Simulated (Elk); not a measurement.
# VN: computed DOS

```
V N
1.0
     0.00000    2.06400    2.06400
     2.06400    0.00000    2.06400
     2.06400    2.06400    0.00000
V N
1 1
Direct
  0.00000 0.00000 0.00000
  0.50000 0.50000 0.50000
```

The geometry is COD entry 9008765, unchecked; take it as a test cell.

Level of theory: DFT, PBE, all-electron APW+lo, Dirac cores, scalar-relativistic bands in Elk 11.2.3 with local patches.

Numerical set-up: a Γ-centred 12×12×12 k mesh, Fermi–Dirac smearing of 0.0272 eV, R·Kmax = 8 on the mean sphere radius, lmax = 10, spin-polarised from start moments V1 up (the moments died away, and the run ended non-magnetic); no run of a second program bears this one out, and levels, gaps and moments can depend on Elk's basis and start.

States per eV and cell, averaged over 0.6 eV, from -9.0 to 6.4 eV, with energies (bin centres) from the Fermi level; empty bins are left out. The partial columns, the largest 4 alone, are parts inside the muffin-tin spheres by angular momentum, or the part between the spheres (interstitial), summed over atoms of an element.

| E (eV) | total | V d | N p | interstitial | V p |
| --- | --- | --- | --- | --- | --- |
| -8.8 | 0.07 | 0.01 | 0.02 | 0.03 | 0.00 |
| -8.2 | 0.37 | 0.05 | 0.12 | 0.17 | 0.00 |
| -7.6 | 0.95 | 0.13 | 0.32 | 0.42 | 0.02 |
| -7.1 | 1.26 | 0.15 | 0.45 | 0.54 | 0.05 |
| -6.5 | 0.92 | 0.13 | 0.34 | 0.37 | 0.05 |
| -5.9 | 2.45 | 0.58 | 0.93 | 0.84 | 0.07 |
| -5.3 | 2.13 | 0.53 | 0.85 | 0.69 | 0.05 |
| -4.8 | 1.20 | 0.28 | 0.49 | 0.39 | 0.03 |
| -4.2 | 0.72 | 0.15 | 0.32 | 0.23 | 0.02 |
| -3.6 | 0.25 | 0.05 | 0.11 | 0.07 | 0.01 |
| -3.0 | 0.14 | 0.05 | 0.04 | 0.04 | 0.00 |
| -2.4 | 0.21 | 0.11 | 0.04 | 0.06 | 0.00 |
| -1.9 | 0.42 | 0.25 | 0.06 | 0.11 | 0.00 |
| -1.3 | 0.73 | 0.48 | 0.07 | 0.16 | 0.00 |
| -0.7 | 1.03 | 0.73 | 0.09 | 0.20 | 0.00 |
| -0.1 | 1.56 | 1.19 | 0.11 | 0.24 | 0.00 |
| 0.5 | 2.72 | 2.23 | 0.15 | 0.31 | 0.00 |
| 1.0 | 3.26 | 2.61 | 0.29 | 0.32 | 0.01 |
| 1.6 | 1.52 | 1.16 | 0.17 | 0.15 | 0.01 |
| 2.2 | 1.06 | 0.76 | 0.13 | 0.10 | 0.01 |
| 2.8 | 1.32 | 0.95 | 0.16 | 0.12 | 0.01 |
| 3.3 | 1.33 | 0.91 | 0.20 | 0.12 | 0.01 |
| 3.9 | 1.10 | 0.72 | 0.23 | 0.10 | 0.01 |
| 4.5 | 0.85 | 0.54 | 0.22 | 0.07 | 0.01 |
| 5.1 | 0.11 | 0.07 | 0.03 | 0.01 | 0.00 |
| 6.2 | 0.02 | 0.00 | 0.00 | 0.01 | 0.00 |

(1) Which of the resolved shells contributes most within 0.3 eV of the Fermi level?

(2) Where is the centre of the filled V d states between -15 eV and the top of the filled states?

Answers

(1) V d, with 78 % of all states there; N p follows with 6 %.

(2) -3.13 eV from the Fermi level.

Time and hardware: the Elk run behind this (2 atoms in its input) took 7.7 min (wall time) on one thread (processor not recorded).
